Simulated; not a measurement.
InGaAs$_{2}$ (P-4m2), one atom moved over a plane

The calculation used an electronic-structure code, DFT r2SCAN, scalar-relativistic, plane waves, PAW. Settings: plane waves to 500 eV, k-mesh 8×8×6 (Γ-centred), Gaussian smearing 0.03 eV. No spin polarisation. Energies are free energies at this smearing, counted from the undisturbed cell; pressure is positive in compression.

Zero of the scan (as given, not relaxed at this level; it stands at -2.4 GPa, and it needn't be the usual structure):

```xyz
4
Lattice="4.2250 0.0000 0.0000 0.0000 4.2250 0.0000 0.0000 0.0000 5.9621" Properties=species:S:1:pos:R:3 pbc="T T T"
In    0.0000    0.0000    2.9811
Ga    2.1125    2.1125    0.0000
As    2.1125    0.0000    4.5818
As    0.0000    2.1125    1.3804
```

Atom 1 (In) is moved by p along (0.707, 0.707, 0.000) and q along (0.000, 0.000, 1.000) (Å), all else fixed. Points are written (p, q).

Energy above the undisturbed cell in eV/cell (a dash: not computed):

```
 p \ q  -0.450  -0.225  0.000  0.225  0.450
-0.450    1.95    0.98   0.64   0.98   1.95
-0.225    1.21    0.44   0.17   0.44   1.21
 0.000       ?       ?   0.00      ?      ?
 0.225    1.21    0.44   0.17   0.44   1.21
 0.450    1.95    0.98   0.64   0.98   1.95
```

Question: Fill in the withheld energies.

Answer: (0.000, -0.450): 0.96; (0.000, -0.225): 0.25; (0.000, 0.225): 0.25; (0.000, 0.450): 0.96.

Timing: 9 of the runs behind this (r2SCAN single point; inputs of 4 atoms) took 18 to 93 s of wall time each (median 36 s), on one thread of AMD EPYC 9R45 (Zen 5) or Intel Xeon at 2.5 GHz (Skylake/Cascade Lake). Launch command: `dft run input.yaml --threads 1 --pin off --max-ram 2560MiB --backend cpu --events-out ev --progress --plain --runs-dir out`. The hosts were shared, and the program was a development build.
